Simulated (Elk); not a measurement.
# Au: equation of state with LDA

The system is Au.

```
Au
1.0
    -1.65727    1.65727    1.65727
     1.65727   -1.65727    1.65727
     1.65727    1.65727   -1.65727
Au
1
Cartesian
  0.0000 0.0000 0.0000
```

This isn't the form of Au at room conditions, which is fcc.

```
Program             : Elk 11.2.3 (patched build)
Task                : equation of state
Functional          : LDA
Potentials or basis : APW+lo converged
rgkmax              : 10
k mesh              : 11 × 11 × 11
Occupations         : fermi-dirac, width 0.05 eV
Spin                : no spin polarisation
Muffin-tin radii    : Au 2.54 bohr
gmaxvr              : 20
lmaxapw             : 10
lmaxo               : 8
nrmtscf             : 1.5
nxlo                : 2
lorbcnd             : yes
nempty              : 8
epspot              : 1e-06
epsengy             : 1e-05
maxscl              : 120
tforce              : yes
```

The equilibrium volume is 16.63 Å³/atom (rough: see the caveat). The bulk modulus is 184 GPa (rough).

Energy against volume, from the lowest point:
| volume (Å³/atom) | energy (meV/atom) |
| --- | --- |
| 17.115 | 0.00 |
| 17.479 | 14.79 |
| 17.843 | 36.12 |
| 18.207 | 63.18 |
| 18.571 | 95.14 |
| 18.935 | 131.34 |
| 19.299 | 171.16 |

All runs of the series together: 2.5 min on 2 threads of Arm Neoverse V1 (shared host).

Caveat: the minimum lies near or beyond the end of the volumes run. The run has no spin-orbit coupling, so splittings on Au are missing.
